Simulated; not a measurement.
## Si: two-dimensional strain map

Theory: DFT PBE, scalar-relativistic, plane waves, PAW. Cutoff 420 eV, Γ-centred 12×12×6 k-points, Gaussian smearing of 0.05 eV. No spin polarisation. Energies are free energies at this smearing, counted from the undisturbed cell; pressure is positive in compression.

The undisturbed cell (relaxed at this level; this form isn't the usual structure):

```
Si
1.0
     3.85128    0.00000    0.00000
    -1.92564    3.33531    0.00000
     0.00000    0.00000    6.36502
Si
4
Direct
  0.33333 0.66667 0.06293
  0.66667 0.33333 0.56293
  0.33333 0.66667 0.43707
  0.66667 0.33333 0.93707
```

The cell is strained by p along both x and y and by q along z, fractional coordinates fixed. Points are written (p, q).

p was sampled at -0.080, -0.040, 0.000, 0.040, 0.080 and q at -0.080, -0.040, 0.000, 0.040, 0.080.

Q: Where on the computed points is the energy highest, and how high?

A: At (-0.080, -0.080): 426.2 meV/atom.

Q: Away from (0, 0), which computed point is lowest?

A: (0.000, 0.040): 21.1 meV/atom.

The map, in meV/atom:

```
 p \ q  -0.080  -0.040  0.000  0.040  0.080
-0.080   426.2   306.3  254.7  252.1  283.0
-0.040   198.4    93.4   56.8   68.8  114.5
 0.000   122.2    27.0    0.0   21.1   75.3
 0.040   155.0    66.3   45.0   71.3  130.2
 0.080   262.7   178.6  160.8  189.5  250.1
```

Cost: 25 runs of about 2.1 core-minutes in all, on Intel Xeon Processor @ 2.70GHz (shared hosts).